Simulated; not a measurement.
A run of the program:

File input.yaml:

```yaml
crystal:
  lattice:
    - [0.0, 2.9, 2.9]
    - [2.9, 0.0, 2.9]
    - [2.9, 2.9, 0.0]
  atoms:
    - { symbol: Sn, position: [0.507172, 0.502909, 0.499691] }
    - { symbol: S, position: [-0.003728, 0.011865, -0.000681] }
kpoints:
  mp_grid: { grid: [8, 8, 8] }
scf:
  occupations: { method: fermi_dirac, width: 0.05 }
hamiltonian:
  xc: pbe
  pseudopotentials: { kind: all_electron, lapw: { basis_error: 0.001 } }
output:
  forces: true
  stress: true
  eigenvalues: true
  populations: true
```

Potentials or basis: all-electron LAPW, scalar-relativistic.

Command:

```console
$ dft run input.yaml --threads 1 --pin off --max-ram 3072MiB --backend cpu --events-out ev --progress --plain --runs-dir out
```

Hardware: 1 thread of AMD EPYC 7R13 Processor (Zen 3), on a shared host.

**Question.** Estimate the wall time of this run.

**Answer.** Run time: 63 s on 1 thread of AMD EPYC 7R13 Processor (Zen 3) (shared host), peak memory 0.57 GiB. Counts: scf iterations 7, plane waves 283, k points 260, bands 22.
